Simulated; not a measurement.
## NMR crystallography of ZrO2 with Ge replacing Zr: given against relaxed positions

Start: a supercell of ZrO2 (fluorite type, Fm-3m) built from a structure deposited in the COD (the entry's cell lengths or inner coordinates differ somewhat from later room-temperature determinations), with all atoms left at the host's positions.

Space group Fm-3m (No. 225); a = 10.1400 Å.

| site | Wyckoff | site symmetry | x | y | z |
| --- | --- | --- | --- | --- | --- |
| Ge | 4a | m-3m | 0.0000 | 0.0000 | 0.0000 |
| Zr2 | 24d | m.mm | 0.2500 | 0.2500 | 0.0000 |
| Zr8 | 4b | m-3m | 0.5000 | 0.5000 | 0.5000 |
| O9 | 32f | .3m | 0.1250 | 0.1250 | 0.1250 |
| O12 | 32f | .3m | 0.6250 | 0.3750 | 0.3750 |

One atom of each set is listed; the run and its k-mesh use a cell of 24 atoms with edges of 7.17, 7.17, 7.17 Å.

Method: Kohn–Sham DFT, PBE, plane waves and PAW, scalar-relativistic, 420 eV cutoff, Γ-centred 3×3×3 k-points, Fermi–Dirac smearing 0.01 eV.

The largest force at the start is 0.88 eV/Å. Relaxing the ions at fixed cell moves them by 0.058 Å at most (atom 24, O) and 0.035 Å rms.

```tsv
site	moved (Å)	first shell before	first shell after	V_zz before (10²¹ V/m²)	η before
Ge	0.000	8 O at 2.20 Å	8 O at 2.14 Å	0.00	–
Zr2	0.000	8 O at 2.20 Å	8 O at 2.19–2.22 Å	-1.57	0.11
O9	0.058	1 Ge at 2.20 Å, 3 Zr at 2.20 Å	1 Ge at 2.14 Å, 3 Zr at 2.22 Å	4.72	0.00
O12	0.015	4 Zr at 2.20 Å	4 Zr at 2.19–2.21 Å	0.92	0.00
```

Q: What are V_zz and η after the relaxation?

A: 

```json
{"site": "Ge", "V_zz after": "0.00", "η after": "–", "change of V_zz": "0.00"}
{"site": "Zr2", "V_zz after": "-1.71", "η after": "0.79", "change of V_zz": "-0.14"}
{"site": "O9", "V_zz after": "4.34", "η after": "0.00", "change of V_zz": "-0.38"}
{"site": "O12", "V_zz after": "1.25", "η after": "0.00", "change of V_zz": "+0.33"}
```

The largest change of V_zz is on O9, from 4.72 to 4.34. The whole tensor moves most on Zr2, by 0.82 along its most changed direction. In per cent, |V_zz| changes by +9 on Zr, -8 to +35 on O (all sites that start above 0.5). On Zr2 V_xx and V_yy change places (or their axes turn by over 50°), so the two values of η hide a larger change. Other sites without a gradient aren't listed.

The defect repeats with the cell of 24 atoms, so it feels its images: sites between two images don't show the values beside a lone defect, and zeros or small values of η there can come from the images' arrangement. This high-symmetry form of ZrO2 is unstable when cold, to shifts of the oxygen columns, towards the tetragonal form. The symmetry of the cell holds that distortion back, wholly or in part, and it would change the field gradients, the more the larger the distortion.
Before: Without spin–orbit coupling (the program notes it for Zr) the gradients can shift by some per cent, and by up to a factor of two, as the program warns. With a gap of 0.9 eV on this mesh, small gradients can still move by 0.1 × 10²¹ V/m² or more as the k-mesh gets denser. The neighbours have not yet relaxed around the defect (largest force 0.88 eV/Å), so a real crystal will differ.
After: The relaxation keeps the site symmetry m-3m of the start, so the impurity can't leave its site; a start off the site could end lower. Without spin–orbit coupling (the program notes it for Zr) the gradients can shift by some per cent, and by up to a factor of two, as the program warns.

Run times: of two timed runs behind this (inputs of 24 atoms), the shorter took 21 s of wall time and the longer 45 s, on one thread of Arm Neoverse V1. Launch command: `dft run input.yaml --threads 1 --pin off --max-ram 2560MiB --backend cpu --events-out ev --progress --plain --runs-dir out`. The machines were shared, and the program was a development build.
